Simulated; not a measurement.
A 4-atom cell of RbScS₂ from a published structure (r2SCAN geometry), in the program:

```yaml
crystal:
  lattice:
    - [1.92548, 1.11167, 7.58413]
    - [-1.92548, 1.11167, 7.58413]
    - [0.00000, -2.22335, 7.58413]
  atoms:
    - { symbol: Rb, position: [0.00000, 0.00000, 0.00000] }
    - { symbol: Sc, position: [0.50000, 0.50000, 0.50000] }
    - { symbol: S, position: [0.22778, 0.22778, 0.22778] }
    - { symbol: S, position: [0.77222, 0.77222, 0.77222] }
```

G0W0@PBE with 366 empty bands, a screening cutoff of 140 eV and a 4×4×4 mesh (PAW, contour deformation) gives 3.299 eV over the mesh points, from a PBE gap of 1.750 eV; it sums over 382 bands with 375 plane waves in the screening and a wave cutoff of 420 eV. No extrapolation in bands, cutoff or mesh was made for G0W0. Computed at 0 K without zero-point motion; spin polarisation is off.

(1) Estimate the gap with empty bands 158, screening cutoff 80 eV.

(2) Another run gave a Kohn-Sham gap of 2.121 eV and a G0W0 gap of 3.476 eV, summing over 382 bands with 375 plane waves in the screening and a wave cutoff of 500 eV. What was changed?

(3) Estimate the gap with starting point HSE06.

Results:

(1) 3.212 eV (-0.087 eV), from a Kohn-Sham gap of 1.750 eV.

(2) Starting point r2SCAN, with them a wave cutoff of 500 eV. The Kohn-Sham gap has moved while bands and screening basis stay; the higher wave cutoff is that of a meta-GGA.

(3) 3.689 eV (+0.390 eV), from a Kohn-Sham gap of 2.800 eV.

Timing: 4 timed runs behind this (inputs of 4 atoms) took 79 s to 8.8 min of wall time each, on 2 threads of Arm Neoverse V2. Launch command: `dft run input.yaml --threads 2 --pin off --max-ram 3686MiB --backend cpu --events-out ev --progress --plain --runs-dir out`. The hosts were shared with other jobs. The program was a development build.
